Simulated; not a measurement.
SCF settings study, CsB3H3

The cell (14 atoms) is CsB3H3 in the coordinates of a database entry, unrelaxed (space group Fm-3m). Forces or pressure are large there, so the entry is far from the computed equilibrium and may be faulty or of a sample under other conditions. Source: COD entry 1540351; the sample's temperature and pressure aren't taken into account, and it need not be the stable phase.

```
Cs H B
1.0
     0.00000    4.78200    4.78200
     4.78200    0.00000    4.78200
     4.78200    4.78200    0.00000
Cs H B
2 6 6
Cartesian
  2.3910 2.3910 2.3910
  7.1730 7.1730 7.1730
  2.3288 4.7820 4.7820
  4.7820 2.3288 4.7820
  7.2352 4.7820 4.7820
  4.7820 7.2352 4.7820
  4.7820 4.7820 2.3288
  4.7820 4.7820 7.2352
  1.2185 4.7820 4.7820
  4.7820 1.2185 4.7820
  8.3455 4.7820 4.7820
  4.7820 8.3455 4.7820
  4.7820 4.7820 1.2185
  4.7820 4.7820 8.3455
```

Site labels below count the atoms in this order, from 1.

Computed with an electronic-structure code, DFT, r2SCAN, PAW, plane waves, scalar-relativistic.

```
Plane-wave cutoff : 500 eV
k-point mesh      : 3×3×3 (Γ-centred)
Occupations       : Fermi–Dirac smearing, 0.05 eV
Spin              : off
```

The starting density is a sum of atomic densities corrected by a trained network, so it is already close to self-consistency.

Gaps of semilocal functionals run low against measured ones.

Command:
```sh
dft run input.yaml --threads 2 --pin off --max-ram 5120MiB --backend cpu --events-out ev --progress --plain --runs-dir out
```

Machine: 2 threads of Arm Neoverse V1 (shared host).

Each row changes the named settings. The search for lower states is off throughout, and rows that name a mixer don't switch to direct minimisation unless they say so. “A, then B” is a new run with the settings A changed by B. Counts include iterations that the program adds to test a close or to solve more bands, and some failed runs stop two short of their limit.

```csv
settings,iteration limit,outcome,wall time (s),result against the default run
default SCF settings,default,converged in 6 iterations,4.8,reference
cutoff 120 eV,70,converged in 7 iterations,1.1,"free energy shifted by +1767 meV/atom, so these numbers say nothing of the material, forces change by up to 1.826 eV/Å, pressure 10.7 GPa against 4.3"
"linear mixing, β 0.3, no preconditioner",70,converged in 18 iterations,8.3,the same free energy
"Broyden, β 0.3, history 8, no preconditioner",70,converged in 8 iterations,5.4,the same free energy
"Broyden, β 0.5, preconditioner Kerker",70,converged in 9 iterations,6,the same free energy
direct minimisation,150,converged in 6 iterations,14,the same free energy
"linear mixing, β 0.1, no preconditioner",70,converged in 56 iterations,21,the same free energy
"linear mixing, β 0.5, no preconditioner",70,converged in 10 iterations,6.2,the same free energy
tetrahedron occupations,70,converged in 6 iterations,4.9,"free energy unchanged, zero-width estimate unchanged"
"Anderson, β 0.5, backtracking line search",70,converged in 6 iterations,5.4,the same free energy
iteration limit 15,15,converged in 6 iterations,5,the same free energy
```

With the default settings (MSR1 mixing, preconditioner Resta) the run converges, with a gap of 4.73 eV on the k-mesh. At the default threshold and band count the same state takes 6 iterations at best (“default SCF settings”) and 56 at worst (“linear mixing, β 0.1, no preconditioner”). All runs converged.
